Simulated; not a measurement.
## Mg2SnO4 (Imma): the band gap by level of theory

All numbers come from a plane-wave code. (Simulation; no magnetic order is allowed.)

Mg2SnO4 (Imma) from a database of computed structures, relaxed with r2SCAN. Space group Imma (No. 74), orthorhombic; conventional cell a = 6.045 Å, b = 6.216 Å, c = 8.597 Å, 11.54 Å³ an atom. Mg has 4 O at 1.99–2.02 Å; Mg has 6 O at 2.09–2.12 Å; Sn has 6 O at 2.03–2.10 Å; O has 2 Mg at 2.02–2.12 Å and 2 Sn at 2.10 Å; O has 3 Mg at 1.99–2.09 Å and 1 Sn at 2.03 Å.

```
CELL_PARAMETERS angstrom
-3.02261 3.10791 4.29862
3.02261 -3.10791 4.29862
3.02261 3.10791 -4.29862
ATOMIC_POSITIONS crystal
Mg 0.11289 0.86289 0.25000
Mg 0.88711 0.13711 0.75000
Mg 0.50000 0.00000 0.00000
Mg 0.50000 0.50000 0.50000
Sn 0.00000 0.50000 0.50000
Sn 0.50000 0.50000 0.00000
O 0.74627 0.26285 0.01658
O 0.74629 0.26433 0.48196
O 0.74627 0.72970 0.48342
O 0.28238 0.26433 0.01804
O 0.71762 0.73567 0.98196
O 0.25371 0.73567 0.51804
O 0.25373 0.27030 0.51658
O 0.25373 0.73715 0.98342
```

Relaxed lattice by functional, symmetry kept:
```csv
functional,k mesh,a (Å),b (Å),c (Å),volume (Å³/atom)
PBE,6×6×6,6.119,6.289,8.696,11.95
r2SCAN,6×6×6,6.045,6.216,8.597,11.54
```

Gaps on the r2SCAN cell, each the least over its mesh and the special points:
```json
{"level": "PBE", "k mesh": "6×6×6", "gap (eV)": "2.85", "kind": "direct", "edges": "Γ", "least direct gap (eV)": "2.85"}
{"level": "PBE+SOC", "k mesh": "6×6×6", "gap (eV)": "2.85", "kind": "direct", "edges": "Γ", "least direct gap (eV)": "2.85"}
{"level": "r2SCAN", "k mesh": "6×6×6", "gap (eV)": "3.46", "kind": "indirect", "edges": "S → Γ", "least direct gap (eV)": "3.47"}
{"level": "HSE06", "k mesh": "4×4×4", "gap (eV)": "4.48", "kind": "direct", "edges": "Γ", "least direct gap (eV)": "4.48"}
{"level": "PBE0", "k mesh": "4×4×4", "gap (eV)": "5.20", "kind": "direct", "edges": "Γ", "least direct gap (eV)": "5.20"}
```
PBE: smearing of 0.02 eV; the others have fixed occupations.
Wave cutoffs: 420 eV, 500 eV (r2SCAN).

The HSE06 gap is direct at Γ: 4.48 eV. Spin-orbit coupling changes the PBE gap by 0.00 eV, to 2.85 eV.

r2SCAN covers 38 % of the step from PBE to HSE06. For gaps to 0.1 eV, spin-orbit coupling (up to 0.01 eV here) can be left out. Direct and least gap lie within 0.04 eV at some levels, so the kind of gap isn't settled.

r2SCAN (ground state on 6×6×6): The clamped-ion dielectric constant comes out as 3.06, 3.40 and 3.26 along x, y and z. Born charges, averaged over directions: Mg +1.96 to +2.11, Sn +3.61, O -1.98 to -1.86 e. The program notes that the ground state's band table doesn't vouch for all the bands that the response reads.

Only the levels marked +SOC include spin-orbit coupling.

The meshes of the hybrids are coarse, so their gaps aren't converged to the digits shown.

Time and hardware: 8 timed runs behind this (inputs of 14 atoms) took 12 s to 3.3 min of wall time each (median 29 s), on one NVIDIA H100 GPU, with 2 threads of AMD EPYC 7R13 (Zen 3). For example: PBE band structure, 12 s; r2SCAN single point, 14 s; PBE relaxation, 25 s; r2SCAN relaxation, 33 s; HSE06 single point, 1.8 min; PBE0 single point, 1.8 min. Each time covers all that its run computed. The hosts were shared, and the program was a development build.
